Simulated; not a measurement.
# TiH: single point with HSE06 form with a typed share of exact exchange

The system is TiH.

```xyz
4
Lattice="2.9475 0.0000 0.0000 0.0000 2.9475 0.0000 0.0000 0.0000 4.5681" Properties=species:S:1:pos:R:3 pbc="T T T"
Ti    0.0000    1.4737    0.0000
Ti    1.4737    0.0000    2.2841
H     0.0000    0.0000    3.4261
H     0.0000    0.0000    1.1420
```

The cell comes from a database or a generator and needn't be the stable form of this composition.

```
Program                 : unnamed code
Task                    : single point
Functional              : HSE06 form with a typed share of exact exchange
Potentials or basis     : built-in PAW
Cutoff                  : 420 eV (not typed: the program's choice for these potentials)
k mesh                  : 5 × 5 × 3
Occupations             : fermi-dirac, width 0.05 eV
Spin                    : no spin polarisation
Screening (1/Å)         : 0.2
Share of exact exchange : 0.4
```

```json
{
  "Pressure": "-4.4 GPa",
  "Band gap on the k mesh": "none (metal or under the smearing width)"
}
```

Stress tensor (GPa, compression positive):
```
-3.42  0.00  0.00
 0.00 -3.42  0.00
 0.00  0.00 -6.25
```

Levels at points of the mesh, in eV from the Fermi level:
```
           k point  band 11  band 12  band 13  band 14  band 15  band 16
(0.00, 0.00, 0.00)    -3.93    -3.78     0.29     1.28     1.28     2.54
```

It took 9.9 s on 2 threads of Arm Neoverse V2 (shared host), peak memory 0.62 GiB.

Caveat: the k mesh is coarse (spacing up to 0.46 Å⁻¹), so the values aren't converged, least of all with exact exchange; the PAW data sets come from PBE, with cores solved anew for the run's functional, which leaves a small shift of forces and pressure; the thresholds are loose for stress.
